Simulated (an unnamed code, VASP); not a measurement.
Two plane-wave programs on Fe

```
Fe
1.0
     2.43416    0.00000    0.00000
    -1.21708    2.10804    0.00000
     0.00000    0.00000    3.84193
Fe
2
Cartesian
  0.0000 1.4054 0.9605
  1.2171 0.7027 2.8815
```

Alike in both runs: task electric field gradients; functional PBEsol; k mesh 17 × 17 × 10; occupations fermi-dirac, width 0.08 eV; no spin polarisation.

|  | VASP | unnamed code |
| --- | --- | --- |
| version | VASP 6.6.1 | unnamed code |
| potentials or method | VASP PAW PBE potentials, release 64 (Fe) | PAW with the unnamed code's default frozen-core files, scalar-relativistic |
| plane-wave cutoff (eV) | 520 | 420 |
| valence electrons in the cell | 16 | 32 |

The unnamed code gave:

- pressure (GPa): -1.2
- largest component of the traceless stress (GPa): 0.64
- Vzz of the field gradient on the site that differs most (V/Å²): -4.3

Problem. What did VASP give for the same quantities?

Solution. Pressure (GPa): -1.6; largest component of the traceless stress (GPa): 0.50; Vzz of the field gradient on the site that differs most (V/Å²): -8.2.

The two sets of potentials don't hold the same shells in valence.

Caveats: the PAW data sets were made with another functional, which shifts forces and pressure a little (VASP); the run has no spin polarisation. Spin polarisation is off, so any magnetic state and its effect on volume and gap are missing.

Time and hardware:

- unnamed code: 13 s of wall time on 1 thread of an Intel Xeon 6975P-C (Granite Rapids), started by `dft run input.yaml --threads 1 --pin off --max-ram 3072MiB --backend cpu --events-out ev --progress --plain --runs-dir out`.

Each run was timed once on a shared host, so it is rough. A time includes anything else that the run computed. The unnamed code was a development build. These times show the scale of the cost.
